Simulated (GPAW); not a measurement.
# BN (F-43m) in GPAW: further runs

The runs below take BN through relaxation of cell and atoms, with PBEsol.

Program: GPAW 26.7.0. These are calculated values, not measurements. Logs are shortened: lines on timing, memory, paths and dates and some standing lists are left out, and cuts for length are marked. The log counts tension as positive stress, the text compression.

## Step 1: The structure

Symmetry: F-43m, No. 216, cubic system. Conventional cell: a = 3.626 Å, b = 3.626 Å, c = 3.626 Å, α = 90.00°, β = 90.00°, γ = 90.00°. N (site symmetry -43m) is surrounded by 4 B at 1.57 Å. B (site symmetry -43m) has 4 N at 1.57 Å as nearest neighbours.

The cell is a database's computed one.

## Step 2: Relaxation of cell and atoms, PBEsol, target pressure 10 GPa, at which the enthalpy is minimised

The input, run.py:

```python
from ase import Atoms
from ase.filters import FrechetCellFilter
from ase.io import write
from ase.optimize import BFGS
from ase.units import GPa
from gpaw import GPAW, PW, setup_paths

setup_paths.insert(0, '.')

atoms = Atoms(['N', 'B'],
              cell=[[0.0, 1.813001, 1.813001],
                    [1.813001, 0.0, 1.813001],
                    [1.813001, 1.813001, 0.0]],
              scaled_positions=[[0.25, 0.25, 0.25],
                                [0.0, 0.0, 0.0]],
              pbc=True)

calc = GPAW(mode=PW(800),
            xc='PBEsol',
            kpts={'size': (13, 13, 13), 'gamma': True},
            occupations={'name': 'fermi-dirac', 'width': 0.05},
            nbands=11,
            convergence={'density': 1e-05, 'forces': 0.0001},
            maxiter=150,
            txt='gpaw.txt')
atoms.calc = calc
opt = BFGS(FrechetCellFilter(atoms, scalar_pressure=10 * GPa), trajectory='relax.traj', logfile='-')
done = opt.run(fmax=0.02, steps=60)
calc.write('gs.gpw')
write('result.traj', atoms)
print('Converged:', done)
print('Cell:', atoms.cell.cellpar().round(4))
print('Volume:', round(atoms.get_volume(), 4))
print(atoms.get_scaled_positions().round(5))
```

Potentials or basis: PAW data sets generated in the run's folder for this functional, pw.

Started as:

```console
$ gpaw-setup -f PBEsol B N
$ OMP_NUM_THREADS=1 python run.py
```

gpaw.txt:

```text
__  _  _
 | _ |_)|_||  |
 |__||  | ||/\| - 26.7.0

Input parameters:
  mode=PW(ecut=800.0),
  convergence={'density': 1e-05, 'forces': 0.0001},
  kpts=MonkhorstPack(size=(13, 13, 13), gamma=True),
  maxiter=150,
  nbands=11,
  occupations=Occupations(name='fermi-dirac', width=0.05),
  xc=XC(name='PBEsol')

Diagonalizing LCAO Hamiltonian
Converting LCAO to pw mode

          N
       B

Atoms  # Å, Bohr magnetons
|   | symbol |        x |        y |        z |    initial magnetic moments |
|---|--------|----------|----------|----------|-----------------------------|
| 0 |      N | 0.906501 | 0.906501 | 0.906501 | ( 0.0000,  0.0000,  0.0000) |
| 1 |      B | 0.000000 | 0.000000 | 0.000000 | ( 0.0000,  0.0000,  0.0000) |

Unit cell  # Å
| periodic |        x |        y |        z |  lengths |    angles |
|----------|----------|----------|----------|----------|-----------|
|      yes | 0.000000 | 1.813001 | 1.813001 | 2.563971 | 60.000000 |
|      yes | 1.813001 | 0.000000 | 1.813001 | 2.563971 | 60.000000 |
|      yes | 1.813001 | 1.813001 | 0.000000 | 2.563971 | 60.000000 |

Number of symmetries: 24
Symmetry operations  # r_c * U_cc + t_c -> r_c
|    | kind |            matrix            |
|----|------|------------------------------|
|  0 |  E   |  1, 0, 0,  0, 1, 0,  0, 0, 1 |
|  1 |  σ   |  1, 0, 0,  0, 0, 1,  0, 1, 0 |
|  2 |  σ   |  1, 0,-1,  0, 1,-1,  0, 0,-1 |
|  3 |  C3  |  1, 0,-1,  0, 0,-1,  0, 1,-1 |
|  4 |  C3  |  1,-1, 0,  0,-1, 1,  0,-1, 0 |
|  5 |  σ   |  1,-1, 0,  0,-1, 0,  0,-1, 1 |
|  6 |  σ   |  0, 1, 0,  1, 0, 0,  0, 0, 1 |
|  7 |  C3  |  0, 1, 0,  0, 0, 1,  1, 0, 0 |
|  8 |  C2  |  0, 1,-1,  1, 0,-1,  0, 0,-1 |
|  9 |  S4  |  0, 1,-1,  0, 0,-1,  1, 0,-1 |
| 10 |  C3  |  0, 0, 1,  1, 0, 0,  0, 1, 0 |
| 11 |  σ   |  0, 0, 1,  0, 1, 0,  1, 0, 0 |
| 12 |  S4  |  0, 0,-1,  1, 0,-1,  0, 1,-1 |
| 13 |  C3  |  0, 0,-1,  0, 1,-1,  1, 0,-1 |
[... 143 lines left out ...]
SCF iterations
|iter     | |      energy | eigst |  dens |force |
|---------|-|-------------|-------|-------|------|
|iter:   1| |  -19.304475 | +0.09 |       |      |
|iter:   2| |  -19.133115 | -2.09 | -0.75 |      |
|iter:   3| |  -18.467661 | -1.41 | -0.79 |      |
|iter:   4| |  -18.454416 | -3.01 | -1.40 |      |
|iter:   5| |  -18.453198 | -3.60 | -1.86 |      |
|iter:   6| |  -18.453225c| -5.43 | -2.62 |      |
|iter:   7| |  -18.453225c| -7.20 | -3.64 |      |
|iter:   8| |  -18.453225c| -7.56c| -4.42 |      |
|iter:   9| |  -18.453225c| -8.90c| -5.65c|      |
|iter:  10| |  -18.453225c| -9.94c| -6.44c|-15.85c|

Converged in 10 steps
Energy contributions relative to reference atoms: (reference = -2141.827435)

Energy contributions:
  Kinetic:          15.937205
  Coulomb:         -15.396840
  Zero:              0.101575
  External:          0.000000
  Xc:              -19.095165
  Entropy:          -0.000000
  Spinorbit:         0.000000
  ----------------------------
  Free energy:     -18.453225
  Extrapolated:    -18.453225
[... 26 lines left out ...]
Stress tensor  # eV/Ang^3
|         x |         y |         z |
|-----------|-----------|-----------|
|  0.046990 |  0.000000 | -0.000000 |
|  0.000000 |  0.046990 | -0.000000 |
| -0.000000 | -0.000000 |  0.046990 |

Forces  # eV/Ang
|       x |        y |        z |
|---------|----------|----------|
| 0.00000 | -0.00000 | -0.00000 |  # N    0
| 0.00000 |  0.00000 |  0.00000 |  # B    1

Interpolating wave functions to new cell

          N
       B

Atoms  # Å, Bohr magnetons
|   | symbol |         x |        y |        z |    initial magnetic moments |
|---|--------|-----------|----------|----------|-----------------------------|
| 0 |      N |  0.902289 | 0.902289 | 0.902289 | ( 0.0000,  0.0000,  0.0000) |
| 1 |      B | -0.000000 | 0.000000 | 0.000000 | ( 0.0000,  0.0000,  0.0000) |

Unit cell  # Å
| periodic |         x |         y |        z |  lengths |    angles |
|----------|-----------|-----------|----------|----------|-----------|
|      yes | -0.000000 |  1.804578 | 1.804578 | 2.552058 | 60.000000 |
|      yes |  1.804578 | -0.000000 | 1.804578 | 2.552058 | 60.000000 |
|      yes |  1.804578 |  1.804578 | 0.000000 | 2.552058 | 60.000000 |

Number of symmetries: 24
Symmetry operations  # r_c * U_cc + t_c -> r_c
|    | kind |            matrix            |
|----|------|------------------------------|
|  0 |  E   |  1, 0, 0,  0, 1, 0,  0, 0, 1 |
|  1 |  σ   |  1, 0, 0,  0, 0, 1,  0, 1, 0 |
|  2 |  σ   |  1, 0,-1,  0, 1,-1,  0, 0,-1 |
|  3 |  C3  |  1, 0,-1,  0, 0,-1,  0, 1,-1 |
|  4 |  C3  |  1,-1, 0,  0,-1, 1,  0,-1, 0 |
|  5 |  σ   |  1,-1, 0,  0,-1, 0,  0,-1, 1 |
|  6 |  σ   |  0, 1, 0,  1, 0, 0,  0, 0, 1 |
|  7 |  C3  |  0, 1, 0,  0, 0, 1,  1, 0, 0 |
|  8 |  C2  |  0, 1,-1,  1, 0,-1,  0, 0,-1 |
|  9 |  S4  |  0, 1,-1,  0, 0,-1,  1, 0,-1 |
| 10 |  C3  |  0, 0, 1,  1, 0, 0,  0, 1, 0 |
| 11 |  σ   |  0, 0, 1,  0, 1, 0,  1, 0, 0 |
| 12 |  S4  |  0, 0,-1,  1, 0,-1,  0, 1,-1 |
| 13 |  C3  |  0, 0,-1,  0, 1,-1,  1, 0,-1 |
[... 143 lines left out ...]
SCF iterations
|iter     | |      energy | eigst |  dens |force |
|---------|-|-------------|-------|-------|------|
|iter:   1| |  -18.460347 | -1.91 |       |      |
|iter:   2| |  -18.459629 | -4.90 | -2.08 |      |
|iter:   3| |  -18.457133c| -3.89 | -2.14 |      |
|iter:   4| |  -18.457119c| -5.59 | -2.90 |      |
|iter:   5| |  -18.457122c| -6.09 | -3.33 |      |
|iter:   6| |  -18.457123c| -7.35 | -4.14 |      |
|iter:   7| |  -18.457123c| -7.62c| -4.79 |      |
|iter:   8| |  -18.457123c| -8.36c| -5.89c|      |
|iter:   9| |  -18.457123c| -9.42c| -6.45c|-15.95c|

Converged in 9 steps
Energy contributions relative to reference atoms: (reference = -2141.827435)

Energy contributions:
  Kinetic:          17.175319
  Coulomb:         -16.334116
  Zero:              0.101817
  External:          0.000000
  Xc:              -19.400142
  Entropy:           0.000000
  Spinorbit:         0.000000
  ----------------------------
  Free energy:     -18.457123
  Extrapolated:    -18.457123
[... 26 lines left out ...]
Stress tensor  # eV/Ang^3
|         x |         y |         z |
|-----------|-----------|-----------|
|  0.014462 | -0.000000 | -0.000000 |
| -0.000000 |  0.014462 |  0.000000 |
| -0.000000 |  0.000000 |  0.014462 |

Forces  # eV/Ang
|        x |        y |        z |
|----------|----------|----------|
|  0.00000 | -0.00000 | -0.00000 |  # N    0
| -0.00000 | -0.00000 |  0.00000 |  # B    1

Interpolating wave functions to new cell

          N
       B

Atoms  # Å, Bohr magnetons
|   | symbol |         x |         y |        z |    initial magnetic moments |
|---|--------|-----------|-----------|----------|-----------------------------|
| 0 |      N |  0.892856 |  0.892856 | 0.892856 | ( 0.0000,  0.0000,  0.0000) |
| 1 |      B | -0.000000 | -0.000000 | 0.000000 | ( 0.0000,  0.0000,  0.0000) |

Unit cell  # Å
| periodic |        x |         y |         z |  lengths |    angles |
|----------|----------|-----------|-----------|----------|-----------|
|      yes | 0.000000 |  1.785713 |  1.785713 | 2.525379 | 60.000000 |
|      yes | 1.785713 | -0.000000 |  1.785713 | 2.525379 | 60.000000 |
|      yes | 1.785713 |  1.785713 | -0.000000 | 2.525379 | 60.000000 |

Number of symmetries: 24
Symmetry operations  # r_c * U_cc + t_c -> r_c
|    | kind |            matrix            |
|----|------|------------------------------|
|  0 |  E   |  1, 0, 0,  0, 1, 0,  0, 0, 1 |
|  1 |  σ   |  1, 0, 0,  0, 0, 1,  0, 1, 0 |
|  2 |  σ   |  1, 0,-1,  0, 1,-1,  0, 0,-1 |
|  3 |  C3  |  1, 0,-1,  0, 0,-1,  0, 1,-1 |
|  4 |  C3  |  1,-1, 0,  0,-1, 1,  0,-1, 0 |
|  5 |  σ   |  1,-1, 0,  0,-1, 0,  0,-1, 1 |
|  6 |  σ   |  0, 1, 0,  1, 0, 0,  0, 0, 1 |
|  7 |  C3  |  0, 1, 0,  0, 0, 1,  1, 0, 0 |
|  8 |  C2  |  0, 1,-1,  1, 0,-1,  0, 0,-1 |
|  9 |  S4  |  0, 1,-1,  0, 0,-1,  1, 0,-1 |
| 10 |  C3  |  0, 0, 1,  1, 0, 0,  0, 1, 0 |
| 11 |  σ   |  0, 0, 1,  0, 1, 0,  1, 0, 0 |
| 12 |  S4  |  0, 0,-1,  1, 0,-1,  0, 1,-1 |
| 13 |  C3  |  0, 0,-1,  0, 1,-1,  1, 0,-1 |
[... 143 lines left out ...]
SCF iterations
|iter     | |      energy | eigst |  dens |force |
|---------|-|-------------|-------|-------|------|
|iter:   1| |  -18.461171 | -1.21 |       |      |
|iter:   2| |  -18.457628 | -4.22 | -1.74 |      |
|iter:   3| |  -18.445028 | -3.19 | -1.79 |      |
|iter:   4| |  -18.444953 | -4.90 | -2.56 |      |
|iter:   5| |  -18.444965c| -5.40 | -2.98 |      |
|iter:   6| |  -18.444968c| -6.67 | -3.80 |      |
|iter:   7| |  -18.444968c| -7.71c| -4.44 |      |
|iter:   8| |  -18.444968c| -9.09c| -5.61c|      |
|iter:   9| |  -18.444968c|-10.25c| -6.24c|-16.05c|

Converged in 9 steps
Energy contributions relative to reference atoms: (reference = -2141.827435)

Energy contributions:
  Kinetic:          20.052694
  Coulomb:         -18.500784
  Zero:              0.101542
  External:          0.000000
  Xc:              -20.098419
  Entropy:          -0.000000
  Spinorbit:         0.000000
  ----------------------------
  Free energy:     -18.444968
  Extrapolated:    -18.444968
[... 26 lines left out ...]
Stress tensor  # eV/Ang^3
|         x |         y |         z |
|-----------|-----------|-----------|
| -0.065122 | -0.000000 |  0.000000 |
| -0.000000 | -0.065122 | -0.000000 |
|  0.000000 | -0.000000 | -0.065122 |

Forces  # eV/Ang
|        x |        y |        z |
|----------|----------|----------|
|  0.00000 |  0.00000 |  0.00000 |  # N    0
| -0.00000 | -0.00000 | -0.00000 |  # B    1

# Writing to gs.gpw (mode='')
```

Run time: 44 s. Hardware: 1 thread of Arm Neoverse V1, shared host; peak memory 0.16 GiB.

Results:

```yaml
Free_energy: -18.4450 eV
Relaxed_volume: 5.69 Å³/atom
Relaxed_cell: a = 2.525 Å, b = 2.525 Å, c = 2.525 Å, α = 60.00°, β = 60.00°, γ = 60.00°
Space_group_after_relaxing_to_0.05_Å: F-43m (No. 216)
Energy_change_on_relaxing_the_enthalpy_is_what_falls: +4.1 meV/atom
Ionic_steps: 3
Pressure_after_relaxing: 10.4 GPa
Band_gap_on_the_k_mesh: 4.40 eV, indirect (least direct gap 8.94 eV)
```

Step by step:
```csv
step,energy change (eV),largest force (eV/Å),pressure (GPa),volume (Å³)
1,0.0000,0.0000,-7.53,11.92
2,-0.0039,0.0000,-2.32,11.75
3,0.0083,0.0000,10.43,11.39
```

Final structure:
```
CELL_PARAMETERS angstrom
0.00000 1.78571 1.78571
1.78571 0.00000 1.78571
1.78571 1.78571 0.00000
ATOMIC_POSITIONS crystal
N 0.25000 0.25000 0.25000
B 0.00000 0.00000 0.00000
```

Caveat: the real-space grid changes only in steps as the cell moves; an odd mesh through Γ misses points on the zone boundary, where band edges often lie.

## Step 3: Relaxation of cell and atoms, PBEsol, target pressure 20 GPa, at which the enthalpy is minimised

run.py, as its differences from that of step 2:

```diff
@@ -26,3 +26,3 @@
 atoms.calc = calc
-opt = BFGS(FrechetCellFilter(atoms, scalar_pressure=10 * GPa), trajectory='relax.traj', logfile='-')
+opt = BFGS(FrechetCellFilter(atoms, scalar_pressure=20 * GPa), trajectory='relax.traj', logfile='-')
 done = opt.run(fmax=0.02, steps=60)
```

Potentials or basis: PAW data sets generated in the run's folder for this functional, pw.

Started as:

```console
$ gpaw-setup -f PBEsol B N
$ OMP_NUM_THREADS=1 python run.py
```

Wall time 56 s (1 thread of Arm Neoverse V1, shared host); peak memory 0.17 GiB.

The run converged. Its results:

| Property | Result |
| --- | --- |
| Free energy | -18.4198 eV |
| Relaxed volume | 5.57 Å³/atom |
| Relaxed cell | a = 2.507 Å, b = 2.507 Å, c = 2.507 Å, α = 60.00°, β = 60.00°, γ = 60.00° |
| Space group after relaxing (to 0.05 Å) | F-43m (No. 216) |
| Energy change on relaxing (the enthalpy is what falls) | +16.7 meV/atom |
| Ionic steps | 4 |
| Pressure after relaxing | 20.0 GPa |
| Band gap on the k mesh | 4.43 eV, indirect (least direct gap 9.04 eV) |

Step by step:
```tsv
step	energy change (eV)	largest force (eV/Å)	pressure (GPa)	volume (Å³)
1	0.0000	0.0000	-7.53	11.92
2	-0.0034	0.0000	0.76	11.66
3	0.0371	0.0000	21.08	11.12
4	0.0334	0.0000	19.96	11.15
```

Final structure:
```cif
data_structure
_symmetry_space_group_name_H-M 'P 1'
_symmetry_Int_Tables_number 1
_cell_length_a 2.5074
_cell_length_b 2.5074
_cell_length_c 2.5074
_cell_angle_alpha 60.000
_cell_angle_beta 60.000
_cell_angle_gamma 60.000
_cell_volume 11.15
loop_
_atom_site_label
_atom_site_type_symbol
_atom_site_fract_x
_atom_site_fract_y
_atom_site_fract_z
_atom_site_occupancy
N1 N 0.25000 0.25000 0.25000 1
B1 B 0.00000 0.00000 0.00000 1
```

Levels at points of the mesh, in eV from the valence-band top:
| k point | band 2 | band 3 | band 4 | band 5 | band 6 | band 7 |
| --- | --- | --- | --- | --- | --- | --- |
| (0.00, 0.00, 0.00) | 0.00 | 0.00 | 0.00 | 9.04 | 9.04 | 9.04 |

Caveat: the real-space grid changes only in steps as the cell moves; an odd mesh through Γ misses points on the zone boundary, where band edges often lie. Expect the measured gap to be larger: semilocal functionals such as PBEsol lack the derivative discontinuity.
